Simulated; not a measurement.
**Al$_{6}$Ru: pressure against volume**

Al$_{6}$Ru, Cmcm, a = 7.495 Å, b = 6.580 Å, c = 9.019 Å. The structure is a Materials Project entry; whether it is the stable form wasn't checked. The program: PBE, PAW, 420 eV, Γ-centred 8×8×4 mesh on 14 atoms, Gaussian smearing 0.10 eV; no spin polarisation. Shape and atoms are relaxed at each volume; pressure is positive in compression.

| V (Å³/atom) | P (GPa) |
| --- | --- |
| 13.979 | 18.61 |
| 14.456 | ? |
| 14.932 | 7.85 |
| 15.409 | 3.62 |
| 15.885 | 0.01 |
| 16.362 | -3.06 |
| 16.838 | -5.67 |
| 17.474 | -8.53 |

Question: Take V0 = 15.885 Å³/atom, count pressures from its P0 = 0.01 GPa, fit the third-order Birch–Murnaghan form to the other rows, and predict the missing pressure.

Answer: With the Eulerian strain f = ½[(V0/V)^(2/3) − 1] and y = (P − P0)/[3f(1 + 2f)^(5/2)], the form is the line y = B0 + 1.5 B0 (B0′ − 4) f. Rows (f, y): 0.04447, 112.7; 0.02105, 112.0; 0.01024, 111.7; -0.00977, 110.0; -0.01905, 109.5; -0.03079, 108.4. Means f = 0.002692, y = 110.72; Σ(Δf)² = 0.003888, ΣΔfΔy = 0.2268; the slope is their ratio. y = 110.6 + 58.32 f GPa, so B0 = 110.6 GPa and B0′ = 4 + 2 × (58.32)/(3 × 110.6) = 4.35. At V = 14.456, f = 0.03243, y = 112.49 and P = 12.82 GPa. The run gave 12.81 GPa, so the fit is 0.01 GPa too high, within the rms miss on the fitted rows (0.04 GPa).

Cost: 8 runs of about 53 core-minutes in all, on Intel Xeon Processor @ 2.50GHz (Skylake/Cascade Lake) (shared hosts).